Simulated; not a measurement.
# Relaxing NiO₂

Computed with DFT PBE+D3(BJ), scalar-relativistic, plane waves, PAW. Run with 420 eV cutoff, 12×12×6 k-mesh, Gaussian smearing of 0.02 eV, no spin polarisation.

What was changed in NiTe2: Te → O on all its sites, cell and atoms relaxed.

Command:

```bash
dft run input.yaml --threads 1 --pin off --max-ram 1331MiB --backend cpu --events-out ev --progress --plain --runs-dir out
```

Input:

```yaml
crystal:
  lattice:
    - [2.8149082141, 0.0, 0.0]
    - [-1.407454107, 2.4377820227, 0.0]
    - [0.0, 0.0, 4.3853762217]
  atoms:
    - { symbol: Ni, position: [0.0, 0.0, 0.0] }
    - { symbol: O, position: [0.3333333333, 0.6666666667, 0.2145149684] }
    - { symbol: O, position: [0.6666666667, 0.3333333333, 0.7854850316] }
basis:
  ecutwfc: 420
kpoints:
  mp_grid: { grid: [12, 12, 6] }
hamiltonian:
  xc: pbe
  dispersion: d3bj
scf:
  occupations: { method: gaussian, width: 0.02 }
output:
  forces: true
  stress: true
  eigenvalues: true
relax:
  adjacent_minimum: "off"
  f_tol: 0.01
  max_steps: 60
  cell: { stress_tol: 0.1 }
```

F is the free energy. Steps run on the plane waves of an earlier cell, but the last one, and at times one on the way, on a freshly chosen basis, so a repeated geometry can differ a little in energy.

Steps:

```csv
step,F − F(1) (eV),largest force component (eV/Å),V (Å³/atom),P (GPa)
1,0.0000,0.004,10.031,0.10
2,0.0007,0.004,10.085,-0.03
3,-0.0002,0.004,10.085,0.03
4,0.0001,0.003,10.108,0.01
5,-0.0003,0.003,10.108,0.02
```

Relaxed structure:

```cif
data_structure
_symmetry_space_group_name_H-M 'P 1'
_symmetry_Int_Tables_number 1
_cell_length_a 2.8143
_cell_length_b 2.8143
_cell_length_c 4.4210
_cell_angle_alpha 90.000
_cell_angle_beta 90.000
_cell_angle_gamma 120.000
_cell_volume 30.32
loop_
_atom_site_label
_atom_site_type_symbol
_atom_site_fract_x
_atom_site_fract_y
_atom_site_fract_z
_atom_site_occupancy
Ni1 Ni 0.00000 0.00000 0.00000 1
O1 O 0.33333 0.66667 0.21288 1
O2 O 0.66667 0.33333 0.78712 1
```

It takes space group P-3m1 (No. 164, trigonal). Conventional cell: a = 2.814 Å, b = 2.814 Å, c = 4.421 Å, α = 90.00°, β = 90.00°, γ = 120.00°. Around Ni (site symmetry -3m) lie 6 O at 1.88 Å. O (site symmetry 3m) is surrounded by 3 Ni at 1.88 Å.

The run converged. The run took roughly 20 core-seconds.